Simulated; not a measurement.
BaC2:

```xyz
3
Lattice="-2.2035 2.2035 3.6345 2.2035 -2.2035 3.6345 2.2035 2.2035 -3.6345" Properties=species:S:1:pos:R:3 pbc="T T T"
Ba    0.0000    0.0000    0.0000
C     0.0000    0.0000    3.0020
C     0.0000    0.0000    4.2670
```

The cell comes from a database or a generator and needn't be the stable form of this composition.

Base run:

| Quantity | Value |
| --- | --- |
| Program | unnamed code |
| Functional | r2SCAN0 form with a typed share of exact exchange |
| Potentials or basis | built-in PAW |
| Cutoff | 500 eV (not typed: the program's choice for these potentials) |
| k mesh | 5 × 5 × 5 |
| Occupations | fermi-dirac, width 0.05 eV |
| Spin | no spin polarisation |

Its results: band gap on the k mesh 3.19 eV, indirect (least direct gap 3.82 eV); pressure -1.8 GPa; largest force 1.117 eV/Å.

Question: The run is repeated on the same cell with these changes: share of exact exchange from 0.15 to 0. What comes out?

Answer: Band gap on the k mesh 2.09 eV, indirect (least direct gap 2.82 eV); pressure -1.3 GPa; largest force 0.720 eV/Å.

Caveats: odd divisions of the mesh miss points on the zone boundary, where band edges often lie, so the gap on the mesh can be too wide; spin-orbit coupling is left out, which moves the levels of the heavy elements; the PAW data sets come from PBE, with cores solved anew for the run's functional, which leaves a small shift of forces and pressure; forces of over 1 eV/Å show positions far from the minimum, so gaps and moduli don't describe the material at rest (some runs); the thresholds are loose for stress (some runs).

A k mesh can miss the band edges.

Timing: of two timed runs behind this (inputs of 3 atoms), the shorter needed 4.2 s of wall time and the longer 57 s, on 2 threads of Arm Neoverse V1. Launch command: `dft run input.yaml --threads 2 --pin off --max-ram 5632MiB --backend cpu --events-out ev --progress --plain --runs-dir out`. The hosts were shared with other jobs. The program was a development build.
